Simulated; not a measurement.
## BN: the effect of functional

Crystal: BN.

```xyz
2
Lattice="0.0000 3.5185 2.1804 1.2599 0.0000 2.1804 1.2599 3.5185 0.0000" Properties=species:S:1:pos:R:3 pbc="T T T"
N     1.2599    3.5185    2.9072
B     1.2599    3.5185    0.0002
```

Measurements of this composition are mostly on another form, of space group No. 194.

The cell isn't the ideal one: volume scaled by 1.02.

Alike in all runs:

```yaml
Program: an electronic-structure code
Task: single point
Potentials_or_basis: all-electron LAPW, scalar-relativistic
Basis_error_allowed: 0.001 eV/atom
k_mesh: 13 × 13 × 13
Occupations: fermi-dirac, width 0.05 eV
Spin: no spin polarisation
```

| functional | cutoff | gap on the mesh (eV) | pressure (GPa) |
| --- | --- | --- | --- |
| LDA | 520 eV (chosen from the basis error) | 3.69 | -8.4 |
| PBEsol | 518 eV (chosen from the basis error) | 3.78 | -3.9 |
| r2SCAN | 518 eV (chosen from the basis error) | ? | ? |

Problem. What does the run with functional r2SCAN give?

Solution. gap on the mesh 4.36 eV; pressure -5.0 GPa.

Caveats: an odd mesh through Γ misses points on the zone boundary, where band edges often lie.

Wall times with 2 atoms in the input: LDA single point, 58 s; r2SCAN single point, 58 s; PBEsol single point, 71 s. They ran on one thread of Intel Xeon at 2.7 GHz. This isn't a like-for-like benchmark. The hosts were shared, and the program was a development build.
